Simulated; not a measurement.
Input, command and steps of a relaxation.

```yaml
crystal:
  lattice:
    - [2.9927535703, 2.9927535703, 0.0]
    - [-2.9927535703, 2.9927535703, 0.0]
    - [0.0, 0.0, 5.9855071407]
  atoms:
    - { symbol: Ge, position: [0.0, 0.0, 0.0] }
    - { symbol: Ge, position: [0.5, 0.5, 0.5] }
    - { symbol: Ge, position: [0.5, 0.0, 0.25] }
    - { symbol: Sn, position: [0.0, 0.5, 0.75] }
basis:
  ecutwfc: 420
kpoints:
  mp_grid: { grid: [10, 10, 8] }
hamiltonian:
  xc: pbe
scf:
  occupations: { method: gaussian, width: 0.1 }
output:
  forces: true
  stress: true
  eigenvalues: true
  write_density: true
  write_potential: true
  elf: true
  volumetric_format: npy
relax:
  adjacent_minimum: "off"
  f_tol: 0.015
  max_steps: 60
  cell: { stress_tol: 0.15 }
```

```bash
dft run input.yaml --threads 1 --pin off --max-ram 2560MiB --backend cpu --events-out ev --progress --plain --runs-dir out
```

The calculation used DFT PBE, scalar-relativistic, plane waves, PAW.

Of 6 frames 5 are shown, positions in Å and forces in eV/Å; the SCF threshold varies from step to step. Steps run on the plane waves of an earlier cell, with a Pulay correction in the pressure. The basis is chosen afresh for the last frame, the zero of the energies, and at times for earlier ones too; energy and pressure step there, also at an unchanged geometry.

```xyz
4
Lattice="2.9928 2.9928 0.0000 -2.9928 2.9928 0.0000 0.0000 0.0000 5.9855" Properties=species:S:1:pos:R:3:forces:R:3 pbc="T T T" step=1 free_energy_over_end_meV_per_atom=30.98 pressure_GPa=0.81
Ge    0.0000    0.0000    0.0000    0.0000    0.0000    1.1895
Ge    0.0000    2.9928    2.9928    0.0000    0.0000   -1.1895
Ge    1.4964    1.4964    1.4964    0.0000    0.0000    0.0000
Sn   -1.4964    1.4964    4.4891    0.0000    0.0000    0.0000
4
Lattice="3.0146 3.0146 0.0000 -3.0146 3.0146 0.0000 0.0000 0.0000 6.0048" Properties=species:S:1:pos:R:3:forces:R:3 pbc="T T T" step=2 free_energy_over_end_meV_per_atom=22.57 pressure_GPa=-0.64
Ge    0.0000    0.0000    0.1934    0.0000    0.0000   -0.9435
Ge    0.0000    3.0146    2.8090    0.0000    0.0000    0.9435
Ge    1.5073    1.5073    1.5012    0.0000    0.0000    0.0000
Sn   -1.5073    1.5073    4.5036    0.0000    0.0000    0.0000
4
Lattice="3.0057 3.0057 0.0000 -3.0057 3.0057 0.0000 0.0000 0.0000 5.9929" Properties=species:S:1:pos:R:3:forces:R:3 pbc="T T T" step=3 free_energy_over_end_meV_per_atom=0.36 pressure_GPa=-0.27
Ge    0.0000    0.0000    0.1075    0.0000    0.0000   -0.0442
Ge    0.0000    3.0057    2.8890    0.0000    0.0000    0.0442
Ge    1.5028    1.5028    1.4982    0.0000    0.0000    0.0000
Sn   -1.5028    1.5028    4.4947    0.0000    0.0000    0.0000
4
Lattice="3.0017 3.0017 0.0000 -3.0017 3.0017 0.0000 0.0000 0.0000 6.0043" Properties=species:S:1:pos:R:3:forces:R:3 pbc="T T T" step=4 free_energy_over_end_meV_per_atom=0.17 pressure_GPa=-0.22
Ge    0.0000    0.0000    0.1039    0.0000    0.0000   -0.0016
Ge    0.0000    3.0017    2.8983    0.0000    0.0000    0.0016
Ge    1.5008    1.5008    1.5011    0.0000    0.0000    0.0000
Sn   -1.5008    1.5008    4.5032    0.0000    0.0000    0.0000
4
Lattice="2.9943 2.9943 0.0000 -2.9943 2.9943 0.0000 0.0000 0.0000 6.0153" Properties=species:S:1:pos:R:3:forces:R:3 pbc="T T T" step=6 free_energy_over_end_meV_per_atom=0.00 pressure_GPa=-0.07
Ge    0.0000    0.0000    0.1035    0.0000    0.0000    0.0064
Ge    0.0000    2.9943    2.9041    0.0000    0.0000   -0.0064
Ge    1.4972    1.4972    1.5038    0.0000    0.0000    0.0000
Sn   -1.4972    1.4972    4.5115    0.0000    0.0000    0.0000
```

It took 3.9 min on 1 thread of Arm Neoverse V2, on a shared host, peak memory 0.56 GiB.